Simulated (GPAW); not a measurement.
The system is CdS (Greenockite).

```
Cd S
1.0
     4.15000    0.00000    0.00000
    -2.07500    3.59401    0.00000
     0.00000    0.00000    6.73700
Cd S
2 2
Direct
  0.66667 0.33333 0.50000
  0.33333 0.66667 0.00000
  0.66667 0.33333 0.87500
  0.33333 0.66667 0.37500
```

| Item | Value |
| --- | --- |
| Program | GPAW 26.7.0 |
| Task | relaxation of cell and atoms |
| Functional | SOGGA |
| Potentials or basis | PAW data sets generated in the run's folder for this functional |
| Cutoff | 600 eV |
| Basis | pw |
| k mesh | 5 × 5 × 3 |
| Occupations | fermi-dirac, width 0.05 eV |
| Spin | no spin polarisation |

At the start: pressure -1.3 GPa; volume 25.12 Å³/atom.

Q: How do energy, volume and symmetry change on relaxing?

A: Over 5 steps the energy falls by 2.4 meV/atom and the volume is 24.60 Å³/atom (-2.1 %); space group P6_3mc (No. 186, to 0.05 Å).

Step by step:
| step | energy change (eV) | largest force (eV/Å) | pressure (GPa) | volume (Å³) |
| --- | --- | --- | --- | --- |
| 1 | 0.0000 | 0.0616 | -1.32 | 100.48 |
| 2 | -0.0019 | 0.0515 | -1.19 | 100.26 |
| 3 | -0.0092 | 0.0329 | -0.06 | 98.37 |
| 4 | -0.0093 | 0.0253 | -0.08 | 98.41 |
| 5 | -0.0095 | 0.0048 | -0.07 | 98.38 |

Final structure:
```
CELL_PARAMETERS angstrom
4.11834 0.00000 0.00000
-2.05917 3.56659 0.00000
0.00000 0.00000 6.69798
ATOMIC_POSITIONS crystal
Cd 0.66667 0.33333 0.49917
Cd 0.33333 0.66667 0.99917
S 0.66667 0.33333 0.87583
S 0.33333 0.66667 0.37583
```

Caveat: the real-space grid changes only in steps as the cell moves.

The SOGGA cell relaxation behind this (4 atoms in its input) took 79 s of wall time on one thread of Intel Xeon Platinum 8488C (Sapphire Rapids). The host was shared with other jobs, which can slow a run.
